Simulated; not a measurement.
Crystal: CuS.

```
Cu S
1.0
     0.00000    2.58003    2.58003
     2.58003    0.00000    2.58003
     2.58003    2.58003    0.00000
Cu S
1 1
Direct
  0.75000 0.75000 0.75000
  0.00000 0.00000 0.00000
```

Measurements of this composition are mostly on another form, of space group No. 194.

```yaml
Program: an electronic-structure code
Task: relaxation of cell and atoms
Functional: PBE
Potentials_or_basis: built-in PAW
Cutoff: "420 eV (not typed: the program's choice for these potentials)"
k_mesh: 9 × 9 × 9
Occupations: fermi-dirac, width 0.05 eV
Spin: no spin polarisation
```

At the start: volume 17.17 Å³/atom.

Q: Where does the relaxation end?

A: It ends after 5 steps and the volume is 17.73 Å³/atom (+3.2 %); space group F-43m (No. 216, to 0.05 Å).

The path:
| step | energy change (eV) | largest force (eV/Å) | volume (Å³) |
| --- | --- | --- | --- |
| 1 | 0.0000 | 0.0000 | 34.35 |
| 2 | -0.0070 | 0.0000 | 34.89 |
| 3 | -0.0092 | 0.0000 | 35.42 |
| 4 | -0.0092 | 0.0000 | 35.45 |
| 5 | -0.0095 | 0.0000 | 35.45 |

Final structure:
```
CELL_PARAMETERS angstrom
0.00000 2.60742 2.60742
2.60742 0.00000 2.60742
2.60742 2.60742 0.00000
ATOMIC_POSITIONS crystal
Cu 0.75000 0.75000 0.75000
S 0.00000 0.00000 0.00000
```

Caveat: the plane-wave basis is chosen anew once the cell has moved, so the energies of steps on either side of that aren't comparable; the run has no spin polarisation.

Run time: the PBE cell relaxation behind this (2 atoms in its input) took 5.6 s of wall time on 2 threads of Arm Neoverse V2, with a peak memory of 0.32 GiB. The command was `dft run input.yaml --threads 2 --pin off --max-ram 5632MiB --backend cpu --events-out ev --progress --plain --runs-dir out`. The host was shared, and the program was a development build.
